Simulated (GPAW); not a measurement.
# HgPd (Potarite) (P4/mmm) in GPAW: convergence with plane-wave cutoff (eV)

Aim: find how far plane-wave cutoff (eV) must go before the results for HgPd (Potarite) settle, at LDA. This setting moves, with any that are tied to it; all else stays.

Everything below comes from runs of GPAW 26.7.0. Logs are shortened: lines on timing, memory, paths and dates and some standing lists are left out, and cuts for length are marked. The log counts tension as positive stress, the text compression.

### 1 Starting point

It takes space group P4/mmm (No. 123, tetragonal). The conventional cell has a = 3.026 Å, b = 3.026 Å, c = 3.702 Å, α = 90.00°, β = 90.00°, γ = 90.00°. Hg (site symmetry 4/mmm) is surrounded by 8 Pd at 2.83 Å and 4 Hg at 3.03 Å. Around Pd (site symmetry 4/mmm) lie 8 Hg at 2.83 Å and 4 Pd at 3.03 Å.

### 2 With plane-wave cutoff (eV) 200

Input file run.py:

```python
from ase.dft.bandgap import bandgap
from ase.io import read, write
from ase.units import GPa
from gpaw import GPAW, PW

atoms = read('HgPd.xyz')

calc = GPAW(mode=PW(200),
            xc='LDA',
            kpts={'size': (7, 7, 6), 'gamma': True},
            occupations={'name': 'fermi-dirac', 'width': 0.05},
            nbands=25,
            convergence={'density': 1e-05, 'energy': 1e-05},
            maxiter=100,
            txt='gpaw.txt')
atoms.calc = calc
energy = atoms.get_potential_energy()
forces = atoms.get_forces()
stress = atoms.get_stress()
calc.write('gs.gpw')
write('result.traj', atoms)
print(f'Energy: {energy:.6f} eV')
print('Forces (eV/A):')
print(forces.round(4))
print('Stress (GPa):', (stress / GPa).round(3))
print('Fermi level:', round(calc.get_fermi_level(), 4), 'eV')
print(f'Gap: {bandgap(calc)[0]:.4f} eV, direct: {bandgap(calc, direct=True)[0]:.4f} eV')
```

Input file HgPd.xyz:

```xyz
2
Lattice="3.0260000000 0.0000000000 0.0000000000 0.0000000000 3.0260000000 0.0000000000 0.0000000000 0.0000000000 3.7020000000" Properties=species:S:1:pos:R:3 pbc="T T T"
Hg     0.0000000000      0.0000000000      0.0000000000
Pd     1.5130000000      1.5130000000      1.8510000000
```

Potentials or basis: the program's PAW data sets (release 1.2.1) made for this functional, pw.

Command:

```sh
$ OMP_NUM_THREADS=1 python run.py
```

gpaw.txt:

```text
__  _  _
 | _ |_)|_||  |
 |__||  | ||/\| - 26.7.0

Input parameters:
  mode=PW(ecut=200.0),
  convergence={'density': 1e-05, 'energy': 1e-05},
  kpts=MonkhorstPack(size=(7, 7, 6), gamma=True),
  maxiter=100,
  nbands=25,
  occupations=Occupations(name='fermi-dirac', width=0.05),
  xc=XC(name='LDA')

Diagonalizing LCAO Hamiltonian
Converting LCAO to pw mode
   .------.
  /|      |
 * |      |
 | | Pd   |
 | |      |
 | .------.
 |/      /
 Hg-----*

Atoms  # Å, Bohr magnetons
|   | symbol |        x |        y |        z |    initial magnetic moments |
|---|--------|----------|----------|----------|-----------------------------|
| 0 |     Hg | 0.000000 | 0.000000 | 0.000000 | ( 0.0000,  0.0000,  0.0000) |
| 1 |     Pd | 1.513000 | 1.513000 | 1.851000 | ( 0.0000,  0.0000,  0.0000) |

Unit cell  # Å
| periodic |        x |        y |        z |  lengths |    angles |
|----------|----------|----------|----------|----------|-----------|
|      yes | 3.026000 | 0.000000 | 0.000000 | 3.026000 | 90.000000 |
|      yes | 0.000000 | 3.026000 | 0.000000 | 3.026000 | 90.000000 |
|      yes | 0.000000 | 0.000000 | 3.702000 | 3.702000 | 90.000000 |

Number of symmetries: 16
Symmetry operations  # r_c * U_cc + t_c -> r_c
|    | kind |            matrix            |
|----|------|------------------------------|
|  0 |  E   |  1, 0, 0,  0, 1, 0,  0, 0, 1 |
|  1 |  σ   |  1, 0, 0,  0, 1, 0,  0, 0,-1 |
|  2 |  σ   |  1, 0, 0,  0,-1, 0,  0, 0, 1 |
|  3 |  C2  |  1, 0, 0,  0,-1, 0,  0, 0,-1 |
|  4 |  σ   |  0, 1, 0,  1, 0, 0,  0, 0, 1 |
|  5 |  C2  |  0, 1, 0,  1, 0, 0,  0, 0,-1 |
|  6 |  C4  |  0, 1, 0, -1, 0, 0,  0, 0, 1 |
|  7 |  S4  |  0, 1, 0, -1, 0, 0,  0, 0,-1 |
|  8 |  C4  |  0,-1, 0,  1, 0, 0,  0, 0, 1 |
|  9 |  S4  |  0,-1, 0,  1, 0, 0,  0, 0,-1 |
| 10 |  σ   |  0,-1, 0, -1, 0, 0,  0, 0, 1 |
| 11 |  C2  |  0,-1, 0, -1, 0, 0,  0, 0,-1 |
| 12 |  σ   | -1, 0, 0,  0, 1, 0,  0, 0, 1 |
| 13 |  C2  | -1, 0, 0,  0, 1, 0,  0, 0,-1 |
| 14 |  C2  | -1, 0, 0,  0,-1, 0,  0, 0, 1 |
| 15 |  i   | -1, 0, 0,  0,-1, 0,  0, 0,-1 |

BZ-sampling:
  Number of BZ points: 294
  Number of IBZ points: 40

  Monkhorst-Pack size: [7, 7, 6]
  Monkhorst-Pack shift: [0.0, 0.0, 0.08333333333333333]

K-points  # in reciprocal-cell coordinates
|     |                                coordinates |     weight |
|-----|--------------------------------------------|------------|
|   0 | (  0.00000000,   0.00000000,   0.00000000) | 0.00340136 |
|   1 | (  0.00000000,   0.00000000,   0.16666667) | 0.00680272 |
|   2 | (  0.00000000,   0.00000000,   0.33333333) | 0.00680272 |
|   3 | (  0.00000000,   0.00000000,   0.50000000) | 0.00340136 |
|   4 | (  0.14285714,   0.00000000,   0.00000000) | 0.01360544 |
|   5 | (  0.14285714,   0.00000000,   0.16666667) | 0.02721088 |
|   6 | (  0.14285714,   0.00000000,   0.33333333) | 0.02721088 |
|   7 | (  0.14285714,   0.00000000,   0.50000000) | 0.01360544 |
|   8 | (  0.14285714,   0.14285714,   0.00000000) | 0.01360544 |
|   9 | (  0.14285714,   0.14285714,   0.16666667) | 0.02721088 |
| ... |                                            |            |
|  39 | (  0.42857143,   0.42857143,   0.50000000) | 0.01360544 |

Plane wave coefficients: 229
Cutoff: 200.0 eV

Spin-components: 1 (collinear spins)
Bands:           25
Projectors:      12
Spin-degeneracy: 2
Datatype:        complex128

Parallelization:
  kpt:    1
  domain: 1
  band:   1

Density:
  Valence electrons: 34.0
  Components: 1
  Grid points: [10 10 14]
  Charge: 0.0  # |e|

Potential:
  Grid points: [10 10 14]

species:
  Hg:
    name:    Mercury
    Z:       80.0
    valence: 18
    core:    62
    charge:  0.0  # [|e|]
    compensation charges:
      type: gauss
      rc: 0.41  # [Å]
      lmax: 2
    cutoffs:
      filter: 2.17  # [Å]
      core: 2.06  # [Å]
    projectors
    | kind |    occ | energy [eV] | rcut [Å] |
    |------|--------|-------------|----------|
    |   6s |  2.000 |      -7.094 |    1.307 |
    |   5p |  6.000 |     -66.817 |    1.291 |
    |   6p |  0.000 |      -1.195 |    1.291 |
    |   5d | 10.000 |     -10.099 |    1.302 |
    |    s |        |      20.118 |    1.307 |
    |    d |        |      17.112 |    1.302 |

    Using partial waves for Hg as LCAO basis

  Pd:
    name:    Palladium
    Z:       46.0
    valence: 16
    core:    30
    charge:  0.0  # [|e|]
    compensation charges:
      type: gauss
      rc: 0.38  # [Å]
      lmax: 2
    cutoffs:
      filter: 2.38  # [Å]
      core: 2.28  # [Å]
    projectors
    | kind |    occ | energy [eV] | rcut [Å] |
    |------|--------|-------------|----------|
    |   5s |  0.000 |      -3.604 |    1.228 |
    |   4p |  6.000 |     -51.371 |    1.360 |
    |   5p |  0.000 |      -0.356 |    1.360 |
    |   4d | 10.000 |      -4.308 |    1.228 |
    |    s |        |      23.607 |    1.228 |
    |    d |        |      22.904 |    1.228 |

    Using partial waves for Pd as LCAO basis

Reference energy: -669963.039177  # eV

eigensolver:
  PPCG
  Converge bands: occupied
  niter=2

density mixing:
  MSR1-Mixer
  Pratt-step length: 0.05
  Maximum mixing coefficient: 0.75
  Old densities: 10
  SVD Regularization: 0.005
  Good broyden scale: 1.0
  Trust region scale: 1.0
  Backstep threshold: 4.0
  History deletion threshold: 6.0
  Fourier metric: weight=20.0, sigma=0.015

occupation numbers:
  Fermi-Dirac:
    width: 0.0500  # eV

poisson solver:
  ecut: 1600.0  # eV

xc functional:
  name: None

convergence criteria:
- Maximum integral of absolute [dens]ity change: 1e-05 electrons / valence electron
- Maximum [total energy] change in last 3 cyles: 1e-05 eV / valence electron
- Maximum integral of absolute [eigenst]ate change: 4e-08 eV^2 / valence electron
maximum number of iterations: 100

SCF iterations
|iter     | |      energy | eigst |  dens |
|---------|-|-------------|-------|-------|
|iter:   1| |   -6.061212 | -0.50 |       |
|iter:   2| |   -5.651072 | -2.60 | -1.13 |
|iter:   3| |   -4.885078 | -1.94 | -1.20 |
|iter:   4| |   -4.845253 | -3.58 | -1.72 |
|iter:   5| |   -4.834098 | -4.13 | -2.01 |
|iter:   6| |   -4.831910 | -5.18 | -2.46 |
|iter:   7| |   -4.831902 | -6.78 | -3.71 |
|iter:   8| |   -4.831901c| -7.71c| -4.04 |
|iter:   9| |   -4.831901c| -7.74c| -4.62 |
|iter:  10| |   -4.831901c| -8.74c| -5.86c|

Converged in 10 steps
Energy contributions relative to reference atoms: (reference = -669963.039177)

Energy contributions:
  Kinetic:         -11.753449
  Coulomb:           8.347954
  Zero:              2.076180
  External:          0.000000
  Xc:               -3.499647
  Entropy:          -0.005877
  Spinorbit:         0.000000
  ----------------------------
  Free energy:      -4.834840
  Extrapolated:     -4.831901

dipole moment: (-10.782438, -10.782438, -13.191205)  # |e|*Ang

Fermi level: 9.711
Eigenvalues  # (at kpt = [0.000, 0.000, 0.000])
| band index |      eig [eV] | occ [0-2] |
|------------|---------------|-----------|
|          0 |       -54.203 |     2.000 |
|        ... |               |           |
|          9 |         2.655 |     2.000 |
|         10 |         2.655 |     2.000 |
|         11 |         3.172 |     2.000 |
|         12 |         6.183 |     2.000 |
|         13 |         6.852 |     2.000 |
|         14 |         8.097 |     2.000 |
[... 8 lines left out ...]
|         23 |        26.046 |     0.000 |
|         24 |        27.600 |     0.000 |

No gap
No difference between direct/indirect transitions

Forces  # eV/Ang
|        x |        y |       z |
|----------|----------|---------|
| -0.00000 | -0.00000 | 0.00000 |  # Hg   0
|  0.00000 |  0.00000 | 0.00000 |  # Pd   1

Stress tensor  # eV/Ang^3
|        x |        y |        z |
|----------|----------|----------|
| 0.076937 | 0.000000 | 0.000000 |
| 0.000000 | 0.076937 | 0.000000 |
| 0.000000 | 0.000000 | 0.065729 |

# Writing to gs.gpw (mode='')
```

It took 5.5 s on 1 thread of Arm Neoverse V2, shared host; peak memory 0.12 GiB.

Results:

* Free energy: -4.8348 eV
* Pressure: -11.7 GPa
* Band gap on the k mesh: none (metal or under the smearing width)

### 3 With plane-wave cutoff (eV) 250

run.py: that of step 2 with these lines changed.

```diff
@@ -7,3 +7,3 @@
 
-calc = GPAW(mode=PW(200),
+calc = GPAW(mode=PW(250),
             xc='LDA',
```

HgPd.xyz is that of step 2.

Potentials or basis: the program's PAW data sets (release 1.2.1) made for this functional, pw.

Command:

```sh
$ OMP_NUM_THREADS=1 python run.py
```

It took 6.7 s on 1 thread of Arm Neoverse V2, shared host; peak memory 0.13 GiB.

What came out:

| Item | Value |
| --- | --- |
| Free energy | -5.6079 eV |
| Pressure | -19.7 GPa |
| Band gap on the k mesh | none (metal or under the smearing width) |

### 4 With plane-wave cutoff (eV) 300

run.py: that of step 3 with these lines changed.

```diff
@@ -7,3 +7,3 @@
 
-calc = GPAW(mode=PW(250),
+calc = GPAW(mode=PW(300),
             xc='LDA',
```

HgPd.xyz is that of step 3.

Command:

```sh
$ OMP_NUM_THREADS=1 python run.py
```

It took 8 s on 1 thread of Arm Neoverse V2, shared host; peak memory 0.13 GiB.

What came out:

```
Free energy            : -6.5643 eV
Pressure               : -19.3 GPa
Band gap on the k mesh : none (metal or under the smearing width)
```

### 5 With plane-wave cutoff (eV) 350

run.py: that of step 4 with these lines changed.

```diff
@@ -7,3 +7,3 @@
 
-calc = GPAW(mode=PW(300),
+calc = GPAW(mode=PW(350),
             xc='LDA',
```

HgPd.xyz is that of step 4.

Command:

```sh
$ OMP_NUM_THREADS=1 python run.py
```

It took 8.6 s on 1 thread of Arm Neoverse V2, shared host; peak memory 0.14 GiB.

Results:

```yaml
Free_energy: -7.1475 eV
Pressure: -12.2 GPa
Band_gap_on_the_k_mesh: none (metal or under the smearing width)
```

### 6 With plane-wave cutoff (eV) 400

run.py: that of step 5 with these lines changed.

```diff
@@ -7,3 +7,3 @@
 
-calc = GPAW(mode=PW(350),
+calc = GPAW(mode=PW(400),
             xc='LDA',
```

HgPd.xyz is that of step 5.

Potentials or basis: the program's PAW data sets (release 1.2.1) made for this functional, pw.

Command:

```sh
$ OMP_NUM_THREADS=1 python run.py
```

It took 10 s on 1 thread of Arm Neoverse V2, shared host; peak memory 0.14 GiB.

Results:

```
Free energy            : -7.3882 eV
Pressure               : -6.9 GPa
Band gap on the k mesh : none (metal or under the smearing width)
```

### 7 With plane-wave cutoff (eV) 500

run.py: that of step 6 with these lines changed.

```diff
@@ -7,3 +7,3 @@
 
-calc = GPAW(mode=PW(400),
+calc = GPAW(mode=PW(500),
             xc='LDA',
```

HgPd.xyz is that of step 6.

Command:

```sh
$ OMP_NUM_THREADS=1 python run.py
```

It took 11 s on 1 thread of Arm Neoverse V2, shared host; peak memory 0.15 GiB.

The run converged. Its results:

* Free energy: -7.4804 eV
* Pressure: -3.8 GPa
* Band gap on the k mesh: none (metal or under the smearing width)

### 8 With plane-wave cutoff (eV) 600

run.py: that of step 7 with these lines changed.

```diff
@@ -7,3 +7,3 @@
 
-calc = GPAW(mode=PW(500),
+calc = GPAW(mode=PW(600),
             xc='LDA',
```

HgPd.xyz is that of step 7.

Command:

```sh
$ OMP_NUM_THREADS=1 python run.py
```

Run time: 18 s. Hardware: 1 thread of Arm Neoverse V2, shared host; peak memory 0.16 GiB.

Results (log left out):

```yaml
Free_energy: -7.4864 eV
Pressure: -3.6 GPa
Band_gap_on_the_k_mesh: none (metal or under the smearing width)
```

### 9 With plane-wave cutoff (eV) 800

run.py: that of step 8 with these lines changed.

```diff
@@ -7,3 +7,3 @@
 
-calc = GPAW(mode=PW(600),
+calc = GPAW(mode=PW(800),
             xc='LDA',
```

HgPd.xyz is that of step 8.

Potentials or basis: the program's PAW data sets (release 1.2.1) made for this functional, pw.

Command:

```sh
$ OMP_NUM_THREADS=1 python run.py
```

Run time: 20 s. Hardware: 1 thread of Arm Neoverse V2, shared host; peak memory 0.18 GiB.

The run converged. Its results:

| Property | Result |
| --- | --- |
| Free energy | -7.4900 eV |
| Pressure | -3.6 GPa |
| Band gap on the k mesh | none (metal or under the smearing width) |

### 10 With plane-wave cutoff (eV) 1000

run.py: that of step 9 with these lines changed.

```diff
@@ -7,3 +7,3 @@
 
-calc = GPAW(mode=PW(800),
+calc = GPAW(mode=PW(1000),
             xc='LDA',
```

HgPd.xyz is that of step 9.

Command:

```sh
$ OMP_NUM_THREADS=1 python run.py
```

Wall time 34 s (1 thread of Arm Neoverse V2, shared host); peak memory 0.21 GiB.

It converged, with:

```
Free energy            : -7.4903 eV
Pressure               : -3.6 GPa
Band gap on the k mesh : none (metal or under the smearing width)
```

### 11 The series at a glance

| plane-wave cutoff (eV) | energy less the tightest run, at zero smearing (meV/atom) | pressure (GPa) | SCF cycles | CPU time (s) | peak memory (GiB) |
| --- | --- | --- | --- | --- | --- |
| 200 | 1327.78 | -11.73 | 10 | 5.5 | 0.12 |
| 250 | 941.26 | -19.68 | 10 | 6.7 | 0.13 |
| 300 | 463.01 | -19.29 | 10 | 8 | 0.13 |
| 350 | 171.41 | -12.18 | 10 | 8.6 | 0.14 |
| 400 | 51.07 | -6.90 | 10 | 10 | 0.14 |
| 500 | 4.98 | -3.82 | 10 | 11 | 0.15 |
| 600 | 1.95 | -3.63 | 10 | 18 | 0.16 |
| 800 | 0.16 | -3.59 | 10 | 20 | 0.18 |
| 1000 | 0.00 | -3.58 | 10 | 34 | 0.21 |

Against the tightest run, the energy stays within 1 meV/atom from 800 on; the pressure stays within 0.1 GPa from 600 on. The tightest run that finished is the yardstick and may itself not be fully converged.
